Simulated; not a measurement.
Exchange couplings of GaFe₃ (Pm-3m)

The source of the geometry is a structure as deposited in COD; atoms and cell stay fixed.

Settings: PBE, 8×8×8 k mesh, Fermi–Dirac smearing of 0.03 eV. PAW means the program on its default frozen-core files. Site moments are integrated in spheres about the atoms.

The input and its command:

```yaml
crystal:
  lattice:
    - [3.701, 0.0, 0.0]
    - [0.0, 3.701, 0.0]
    - [0.0, 0.0, 3.701]
  atoms:
    - { symbol: Ga, position: [0.0, 0.0, 0.0] }
    - { symbol: Fe, position: [0.0, 0.5, 0.5], spin: 2.4 }
    - { symbol: Fe, position: [0.5, 0.0, 0.5], spin: 2.4 }
    - { symbol: Fe, position: [0.5, 0.5, 0.0], spin: 2.4 }
magnetization:
  spin_polarized: true
kpoints:
  mp_grid: { grid: [8, 8, 8] }
  band_path:
    path:
      - [0.0, 0.0, 0.0]
      - [0.0, 0.5, 0.0]
      - [0.5, 0.5, 0.0]
      - [0.0, 0.0, 0.0]
      - [0.5, 0.5, 0.5]
      - [0.0, 0.5, 0.0]
      - [0.5, 0.5, 0.5]
      - [0.5, 0.5, 0.0]
    npoints: 8
scf:
  occupations: { method: fermi_dirac, width: 0.03 }
  lower_state_search: "off"
hamiltonian:
  xc: pbe
  pseudopotentials: { kind: paw }
output:
  eigenvalues: false
  eigenstates:
    nscf_kmesh: { grid: [8, 8, 8] }
    top_band: c43
    exchange_couplings: { magnetic: [{ species: Fe }] }
```

Command: `dft run input.yaml --threads 2 --pin off --max-ram 6144MiB --backend cpu --events-out ev --progress --plain --runs-dir out`

Site moments (μB): Ga1 -0.12, Fe2 2.42, Fe3 2.42, Fe4 2.42. Cell moment 7.02 μB.

Couplings come from the force theorem (directions of the magnetic atoms constrained, all else relaxed) on a 8×8×8 mesh, with E = −Σ J e_i·e_j over ordered pairs of unit vectors, so positive J favours parallel moments.

```tsv
pair	count	J PAW (meV)
Fe2–Fe at 2.62 Å	8	+21.87
Fe2–Fe at 3.70 Å, set 1	2	+11.03
Fe2–Fe at 3.70 Å, set 2	4	+5.93
Fe2–Fe at 4.53 Å	16	-1.94
Fe2–Fe at 5.23 Å, set 1	8	-0.18
Fe2–Fe at 5.23 Å, set 2	4	+2.69
Fe2–Fe at 5.85 Å	16	+0.33
Fe2–Fe at 6.41 Å	8	-1.71
```

Pairs at one distance with different couplings are listed as sets.

What ordering temperature follows for classical moments?

1590 K in mean field, and 1160 K by Tyablikov's decoupling, from all shells, not only those listed. Mean field overestimates it as a rule, and the couplings show only that this order is stable against small turns, not that no other order lies lower.

What spin-wave stiffness do they give?

D = 517, 517 and 517 meV Å² along x, y and z; on one mesh this is a rough figure.

The couplings come from one mesh, and their convergence in k wasn't tested.

The runs typed with the search for lower states off end where their start leads. None of this fixes the real material's magnetic order: only patterns that fit the cell were computed, at zero temperature, with a functional that can overstate moments.

The run behind this (4 atoms in its input) took 5.3 min (wall time) on 2 threads of AMD EPYC 7R43 (Zen 3), with a peak memory of 1 GiB. The host was shared, so the time is rough. The program was a development build.
